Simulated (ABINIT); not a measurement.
SmS:

```
CELL_PARAMETERS angstrom
0.00000 2.94000 2.94000
2.94000 0.00000 2.94000
2.94000 2.94000 0.00000
ATOMIC_POSITIONS crystal
Sm 0.50000 0.50000 0.50000
S 0.00000 0.00000 0.00000
```

| Property | Result |
| --- | --- |
| Program | ABINIT 10.8.3 (patched build) |
| Task | relaxation of cell and atoms |
| Functional | PBEsol |
| Potentials or basis | JTH PAW PBE v2.0 |
| Cutoff | 544 eV |
| k mesh | 6 × 6 × 6 |
| Occupations | fermi-dirac, width 0.05 eV |
| Spin | collinear spin, ferromagnetic start |
| Starting moments | [5.0, 0.0] μB |

At the start: pressure -5.6 GPa; volume 25.41 Å³/atom.

**Question.** Where does the relaxation end?

**Answer.** Over 5 steps the energy falls by 47.1 meV/atom and the volume is 22.93 Å³/atom (-9.8 %); space group Fm-3m (No. 225, to 0.05 Å); moment 5.84 μB per cell.

Step by step:
```tsv
step	energy change (eV)	largest force (eV/Å)	pressure (GPa)	volume (Å³)
1	0.0000	0.0000	-5.60	50.82
2	-0.0282	0.0000	-4.83	49.96
3	-0.0929	0.0000	0.79	45.34
4	-0.0941	0.0000	-0.08	45.92
5	-0.0942	0.0000	0.00	45.87
```

Final structure:
```
Sm S
1.0
     0.00000    2.84113    2.84113
     2.84113    0.00000    2.84113
     2.84113    2.84113    0.00000
Sm S
1 1
Direct
  0.50000 0.50000 0.50000
  0.00000 0.00000 0.00000
```

Caveat: the magnetic or orbital state may not be the lowest; the PAW data sets were made with another functional, which shifts forces and pressure a little; without U or exact exchange the f levels are misplaced, which can close gaps and shift moments and volumes.

Time and hardware: the PBEsol cell relaxation behind this (2 atoms in its input) took 9.5 min (wall time) on one thread of Intel Xeon Platinum 8259CL (Skylake/Cascade Lake). The command was `abinit run.abi > log 2>&1`. The host was shared, so the time is rough.
